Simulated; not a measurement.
YbP:

```xyz
2
Lattice="0.0000 2.7757 2.7757 2.7757 0.0000 2.7757 2.7757 2.7757 0.0000" Properties=species:S:1:pos:R:3 pbc="T T T"
Yb    2.7757    2.7757    2.7757
P     0.0000    0.0000    0.0000
```

| Quantity | Value |
| --- | --- |
| Program | unnamed code |
| Task | relaxation of cell and atoms |
| Functional | LDA |
| Potentials or basis | built-in PAW |
| Cutoff | 420 eV (not typed: the program's choice for these potentials) |
| k mesh | 8 × 8 × 8 |
| Occupations | fermi-dirac, width 0.05 eV |
| Spin | collinear spin, ferromagnetic start |
| Starting moments | [1.0, 0.0] μB |

At the start: volume 21.39 Å³/atom.

Q: How do energy, volume and symmetry change on relaxing?

A: It ends after 5 steps and the volume is 20.26 Å³/atom (-5.3 %); space group Fm-3m (No. 225, to 0.05 Å); moment 0.00 μB per cell.

The path:
```csv
step,energy change (eV),largest force (eV/Å),volume (Å³)
1,0.0000,0.0000,42.77
2,-0.0154,0.0000,39.05
3,-0.0288,0.0000,40.63
4,-0.0289,0.0000,40.52
5,-0.0286,0.0000,40.52
```

Final structure:
```
CELL_PARAMETERS angstrom
0.00000 2.72613 2.72613
2.72613 0.00000 2.72613
2.72613 2.72613 0.00000
ATOMIC_POSITIONS crystal
Yb 0.50000 0.50000 0.50000
P 0.00000 0.00000 0.00000
```

Caveat: the plane-wave basis is chosen anew once the cell has moved, so the energies of steps on either side of that aren't comparable; without U or exact exchange the f levels are misplaced, which can close gaps and shift moments and volumes; the PAW data sets come from PBE, with cores solved anew for the run's functional, which leaves a small shift of forces and pressure; the starting moments weren't kept.

Cost: the LDA cell relaxation behind this (2 atoms in its input) took 11 s on 2 threads of Arm Neoverse V1, with a peak memory of 0.34 GiB. Launch command: `dft run input.yaml --threads 2 --pin off --max-ram 5632MiB --backend cpu --events-out ev --progress --plain --runs-dir out`. The host was shared with other jobs. The program was a development build.
